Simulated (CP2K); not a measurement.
The system is AlNi.

```
Ni Al
1.0
     2.88100    0.00000    0.00000
     0.00000    2.88100    0.00000
     0.00000    0.00000    2.88100
Ni Al
1 1
Direct
  0.50000 0.50000 0.50000
  0.00000 0.00000 0.00000
```

```yaml
Program: CP2K 2026.2
Task: single point
Functional: PBEsol
Potentials_or_basis: GTH_POTENTIALS Ni GTH-PBE-q18; POTENTIAL_UZH Al GTH-PBE-q3; TZVP-MOLOPT-SR-GTH, TZVP-MOLOPT-PBE-GTH basis
Density_cutoff: 8163 eV
k_mesh: 9 × 9 × 9
Occupations: fermi-dirac, width 0.05 eV
Spin: collinear spin, ferromagnetic start
Starting_moments: "[1.0, 0.0] μB"
```

On this cell: pressure -1.9 GPa; largest force zero by symmetry; net moment 0.00 μB per cell.

The same run follows on a disturbed copy (atoms moved at random, drawn with an rms of 0.05 Å):

```
Ni Al
1.0
     2.88100    0.00000    0.00000
     0.00000    2.88100    0.00000
     0.00000    0.00000    2.88100
Ni Al
1 1
Direct
  0.49897 0.47452 0.49815
  0.00605 0.01098 0.99771
```

Task: What does the disturbed cell give?

Result: The energy moves by +17.2 meV/atom; pressure -1.1 GPa; largest force 0.673 eV/Å; net moment 0.00 μB per cell.

Forces in eV/Å, atoms in the order of the input:
```
Ni   0.137  0.659  0.010
Al  -0.126 -0.629  0.008
```

Stress tensor (GPa, compression positive):
```
-0.93  0.31  0.00
 0.31 -1.49 -0.02
 0.00 -0.02 -0.90
```

Caveats: the potentials were made for another functional, which shifts forces and pressure; the basis of atomic orbitals isn't converged, which shifts pressures, moduli and gaps.

Time and hardware: of two timed runs behind this (PBEsol single point; inputs of 2 atoms), the shorter took 98 s of wall time and the longer 2.6 min, on one thread of Arm Neoverse V2. Launch command: `OMP_NUM_THREADS=1 cp2k.psmp -i alni_scf.inp -o alni_scf.out`. The hosts were shared with other jobs, which can slow a run.
